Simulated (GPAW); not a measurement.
Input of a GPAW 26.7.0 run:

File run.py:

```python
from ase.dft.bandgap import bandgap
from ase.io import read, write
from ase.units import GPa
from gpaw import GPAW, PW

atoms = read('AlAs.xyz')

calc = GPAW(mode=PW(600),
            xc='PBE',
            kpts={'size': (8, 8, 8), 'gamma': True},
            occupations={'name': 'methfessel-paxton', 'order': 0, 'width': 0.028000000000000004},
            nbands=11,
            convergence={'density': 1e-05, 'energy': 1e-05},
            maxiter=150,
            txt='gpaw.txt')
atoms.calc = calc
energy = atoms.get_potential_energy()
forces = atoms.get_forces()
stress = atoms.get_stress()
calc.write('gs.gpw')
write('result.traj', atoms)
print(f'Energy: {energy:.6f} eV')
print('Forces (eV/A):')
print(forces.round(4))
print('Stress (GPa):', (stress / GPa).round(3))
print('Fermi level:', round(calc.get_fermi_level(), 4), 'eV')
print(f'Gap: {bandgap(calc)[0]:.4f} eV, direct: {bandgap(calc, direct=True)[0]:.4f} eV')
```

AlAs.xyz

```xyz
2
Lattice="0.0000000000 2.8304000000 2.8304000000 2.8304000000 0.0000000000 2.8304000000 2.8304000000 2.8304000000 0.0000000000" Properties=species:S:1:pos:R:3 pbc="T T T"
As     4.2456000000      4.2456000000      4.2456000000
Al     0.0000000000      0.0000000000      0.0000000000
```

Potentials or basis: GPAW PAW data sets (gpaw-data 1.2.1), pw.

The run is started by

```console
$ OMP_NUM_THREADS=1 python run.py
```

Estimate the band gap on the k mesh.

1.43 eV, indirect (least direct gap 2.06 eV).

Predict the pressure.

2.9 GPa.

A k mesh can miss the band edges. Expect the measured gap to be larger: semilocal functionals such as PBE lack the derivative discontinuity.

Timing: the PBE single point behind this (2 atoms in its input) needed 10 s of wall time on one thread of Arm Neoverse V1. The host was shared, so the time is rough.
